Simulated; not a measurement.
Ba$_{2}$Fe$_{2}$Se$_{2}$OF$_{2}$ (I4/mmm)

Computed with DFT PBE+U, scalar-relativistic, plane waves, PAW.

Plane waves to 420 eV, a k mesh through Γ of 10×10×10 on the computed 9-atom cell and Gaussian smearing (0.02 eV); U_eff Fe 5.30 eV on the d shells (Löwdin-orthogonalised atomic orbitals); collinear spin from starting moments 0 0 3.77 3.77 0 0 0.17 0 0 μB.

The structure is relaxed at this level of theory with its symmetry kept.

Space group I4/mmm (No. 139). a = 4.270 Å, b = 4.270 Å, c = 19.790 Å, α = 90.00°, β = 90.00°, γ = 90.00°
| atom | site | symmetry | x | y | z |
| --- | --- | --- | --- | --- | --- |
| Ba | 4e | 4mm | 0.5000 | 0.5000 | 0.1707 |
| Fe | 4c | mmm. | 0.5000 | 0.0000 | 0.0000 |
| Se | 4e | 4mm | 0.0000 | 0.0000 | 0.0914 |
| O | 2b | 4/mmm | 0.5000 | 0.5000 | 0.0000 |
| F | 4d | -4m2 | 0.5000 | 0.0000 | 0.2500 |

Q: Kohn–Sham band gap?

A: 1.99 eV, indirect from (0.161, -0.167, 0.359) to Γ (the valley at (0.036, 0.036, -0.036) lies within 0.03 eV, so the order isn't resolved).

Q: Löwdin character of the top 1 eV of the valence band?

A: Se 4p 74 %, O 2p 14 %.

Q: Löwdin character of the lowest 1 eV of the conduction band?

A: Fe 3d 80 %, unprojected 7 %.

Q: Electron masses at the edge by Cartesian direction of the standard setting (m_e; degenerate bands sorted by energy; no spin-orbit coupling)?

A: x: 0.96; y: 0.96; z: over 30.

Q: Hole masses at the edge by Cartesian direction of the standard setting (m_e; degenerate bands sorted by energy; no spin-orbit coupling)?

A: x: 1.6; y: 1.4; z: 16.

Q: Bader charges (e)?

A: Ba (2 in the cell) 1.56, Fe (2 in the cell) 1.16, Se (2 in the cell) -1.18, O (1 in the cell) -1.38, F (2 in the cell) -0.84.

Q: Total moment?

A: 8.00 μB per cell.

Q: Site moments (μB; atoms counted from 1 over the whole cell)?

A: Fe (atom 3) 3.43, Fe (atom 4) 3.43, Se (atom 5) 0.08, Se (atom 6) 0.08, O (atom 7) 0.15.

The state reached may not be the lowest one. Spin-orbit coupling is left out, which matters for the bands of heavy elements. The run saw a state lower than the one given here.

Only this magnetic start was tried.

Cost: 3 runs of about 19 core-minutes in all, on Intel Xeon Platinum 8488C (Sapphire Rapids) (shared hosts).